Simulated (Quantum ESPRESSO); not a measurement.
# Nd in Quantum ESPRESSO: the effect of Hubbard term

Crystal: Nd.

```xyz
1
Lattice="-2.0755 2.0755 2.0755 2.0755 -2.0755 2.0755 2.0755 2.0755 -2.0755" Properties=species:S:1:pos:R:3 pbc="T T T"
Nd    0.0000    0.0000    0.0000
```

This isn't the form of Nd at room conditions, which is double hcp.

Alike in all runs:

* Program: Quantum ESPRESSO 7.5
* Task: single point
* Functional: LDA
* Potentials or basis: SSSP 1.3 efficiency PBE
* Cutoff: 748 eV
* Density cutoff: 5987 eV
* k mesh: 9 × 9 × 9
* Occupations: fermi-dirac, width 0.05 eV
* Spin: collinear spin, ferromagnetic start
* Starting moments: [3.0] μB
* Hubbard projectors: atomic
* Form of the LDA correlation: PZ81
* Mixing beta: 0.3
* Most SCF iterations: 120
* SCF threshold: 2e-10 Ry

```tsv
Hubbard term	pressure (GPa)	moment (μB)
none	?	?
Nd f U = 2 eV	-5.6	4.01
Nd f U = 3 eV	-5.6	4.01
Nd f U = 4 eV	-5.5	3.99
Nd f U = 5 eV	-5.5	3.98
```

Task: What does the run with Hubbard term none give?

Result: Pressure -6.2 GPa; moment 4.04 μB.

Worked out: A straight line through the other rows of the pressure, of slope 0.04 GPa per eV, extrapolates to -5.7 GPa, against the run's -6.2. A straight line through the other rows of the moment, of slope -0.011 μB per eV, extrapolates to 4.04 μB, against the run's 4.04.

Caveats: the potentials were made for another functional, which shifts forces and pressure; the magnetic or orbital state may not be the lowest.

Wall-clock times: LDA single point, 2.4 min; LDA+U single point (4 runs), 2.6 to 3.4 min each. They ran on one thread of Intel Xeon Platinum 8259CL (Skylake/Cascade Lake). This isn't a like-for-like benchmark. The hosts were shared with other jobs.
